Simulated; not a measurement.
# Hf$_{2}$S: ideal fracture toughness from elastic constants and surface energies

Plane-wave DFT with scalar-relativistic PAW potentials. The crystal relaxes under PBE to P6_3/mmc with a = 3.388 Å, c = 11.805 Å, 19.56 Å³/atom. No spin polarisation. Whether it is the stable form of this composition wasn't checked.

Elastic constants with relaxed ions (PBE, cell P6_3/mmc with a = 3.383 Å, c = 11.846 Å, 420 eV, 12×12×4 k points) give Hill averages B = 131 GPa, G = 74 GPa, E = 187 GPa and ν = 0.261. Slabs with like faces (PBE) give, in J/m²:
| face, outer plane | planes | as cut | relaxed |
| --- | --- | --- | --- |
| (001) Hf | 9 | 2.34 | 2.32 |

Problem. Estimate the Griffith toughness for cleavage on the cheapest of these faces, and the stress that breaks a crystal with an inner crack of half-length 1 μm.

Solution. The cheapest face computed is (001) Hf, γ = 2.32 J/m². A crack makes two faces, so G_c = 2γ = 4.65 J/m². In plane strain K_Ic = √(2γE/(1 − ν²)) = 0.97 MPa √m (0.97 with the unrelaxed γ). With σ_f = K_Ic/√(πa) and a = 1 μm the crystal breaks at 545 MPa. The estimate takes isotropic averages for a single crystal and only the faces computed, and it counts no plastic work. Pugh's ratio G/B = 0.57 is near the rule of thumb of 0.57 and decides nothing.

Spin–orbit coupling is left out, which can shift energies with elements as heavy as these.

Wall-clock times, where recorded: PBE single point (2 runs, 6 to 9 atoms), 63 to 83 s each on one thread; PBE cell relaxation (6 atoms), 4.1 min on one thread; PBE relaxation (9 atoms), 5 min on one thread; PBE elastic-constant run (6 atoms), 19 min on 2 threads. They ran on various Arm Neoverse and Intel Xeon processors. This isn't a like-for-like benchmark. The hosts were shared, and the program was a development build.
